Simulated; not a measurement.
Density of states of TaAs (I4_1md, a = 3.463 Å, b = 3.463 Å, c = 11.735 Å, α = 90.00°, β = 90.00°, γ = 90.00°), in states per eV and primitive cell, averaged over bins of 0.4 eV. Method: DFT PBE, scalar-relativistic, plane waves, PAW.

Plane waves to 420 eV, a k mesh through Γ of 18×18×18 on the computed 4-atom cell and Gaussian smearing (0.10 eV); no spin polarisation.

The cell is relaxed at this level. The states (both spins) are summed by tetrahedra on a 27×27×27 mesh at the self-consistent density. Energies are bin centres; the table starts no lower than −8 eV and ends at 6 eV, or lower where the solved bands end.

It is a metal at this level.

```tsv
E − E_F (eV)	total	Ta 5d	As 4p	Ta 6s	As 4s
-7.05	0.57	0.09	0.32	0.11	0.02
-6.65	1.08	0.23	0.62	0.16	0.04
-6.25	1.53	0.38	0.87	0.19	0.05
-5.85	2.57	0.72	1.47	0.26	0.06
-5.45	2.38	0.79	1.32	0.16	0.07
-5.05	1.30	0.38	0.75	0.07	0.06
-4.65	2.14	0.67	1.27	0.09	0.06
-4.25	2.46	0.82	1.45	0.08	0.06
-3.85	2.55	0.97	1.42	0.06	0.05
-3.45	2.93	1.22	1.57	0.06	0.03
-3.05	3.83	1.60	2.07	0.07	0.02
-2.65	3.49	1.66	1.70	0.05	0.02
-2.25	2.35	1.28	0.98	0.03	0.01
-1.85	1.27	0.83	0.38	0.02	0.01
-1.45	3.57	2.78	0.46	0.16	0.02
-1.05	3.36	2.64	0.39	0.12	0.02
-0.65	2.02	1.67	0.24	0.02	0.02
-0.25	0.59	0.49	0.08	0.00	0.01
0.15	0.86	0.77	0.06	0.01	0.01
0.55	1.67	1.43	0.17	0.01	0.01
0.95	1.93	1.66	0.18	0.02	0.02
1.35	2.79	2.37	0.24	0.04	0.04
1.75	2.67	2.18	0.26	0.06	0.08
2.15	3.50	2.63	0.40	0.16	0.17
2.55	4.35	3.14	0.44	0.32	0.27
2.95	4.50	3.07	0.60	0.27	0.36
3.35	3.51	2.08	0.58	0.37	0.30
3.75	4.07	2.29	0.85	0.32	0.33
4.15	2.26	1.10	0.65	0.19	0.14
4.55	2.98	1.32	0.96	0.29	0.12
```

The columns after the total are the main Löwdin projections on the occupied valence shells of the potentials; 2 others are left out. The rest of the total lies in those, in shells that are empty in the free atom, which aren't projected, and between the atoms.

Spin-orbit coupling is left out, which matters for the bands of heavy elements.

Whether TaAs exists in this form wasn't checked. The bands only touch here, so at this level the crystal is a zero-gap semiconductor or semimetal, not an ordinary metal; spin–orbit coupling, left out, can open or move such a gap.

Run times: 3 timed runs behind this took 5.4 s to 7.2 min of wall time each, on one thread of Arm Neoverse V2 (where recorded). For example: PBE single point, 7.2 min. Launch command of the longest: `dft run input.yaml --threads 1 --pin off --max-ram 2560MiB --backend cpu --events-out ev --progress --plain --runs-dir out`. Some hosts were shared, so the times are rough. The program was a development build.
